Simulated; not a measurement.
# Pressure against volume: Li

```
Li
1.0
     3.01480    0.00000    0.00000
    -1.50740    2.61089    0.00000
     0.00000    0.00000    5.10832
Li
2
Cartesian
  0.0000 1.7406 1.2771
  1.5074 0.8703 3.8312
```

Structure from Materials Project entry mp-10173 (possibly hypothetical), not relaxed further.

Methods: DFT, r2SCAN, all-electron LAPW, scalar-relativistic; DFT, r2SCAN, PAW with the program's default frozen-core files, scalar-relativistic.

For LAPW: a Γ-centred 14×14×7 k mesh, Fermi–Dirac smearing of 0.05 eV, basis error target 1 meV/atom, no spin polarisation. PAW takes a cutoff of 500 eV at this cell (files made with PBE, cores remade for this functional). The runs share mesh, smearing and spin set-up. Plane-wave (PAW) pressures include the program's estimate of the Pulay term.

The cell above is scaled evenly, with fractional coordinates and shape held.

```
V/V(cell)  V (Å³/atom)  P, LAPW (GPa)  P, PAW (GPa)
   0.9405       18.908              ?             ?
   0.9800       19.702           0.91          0.90
   1.0000       20.105           0.60          0.58
   1.0200       20.507           0.31          0.30
   1.0600       21.311          -0.20         -0.21
```

(1) Fill in the row V/V(cell) = 0.9405.

(2) What do Birch–Murnaghan fits to the pressures give?

## Answers

(1) P, LAPW (GPa) = 1.61, P, PAW (GPa) = 1.60.

(2) LAPW: V0 = 20.98 Å³/atom, B0 = 13 GPa, B0′ = 3.4; PAW: V0 = 20.97 Å³/atom, B0 = 13 GPa, B0′ = 3.4.

Time and hardware: 10 timed runs behind this (inputs of 2 atoms) took 1.4 s to 3.5 min of wall time each (median 1.9 s), on one thread of Intel Xeon 6975P-C (Granite Rapids). Launch command: `dft run input.yaml --threads 1 --pin off --max-ram 2048MiB --backend cpu --events-out ev --progress --plain --runs-dir out`. The hosts were shared, and the program was a development build.
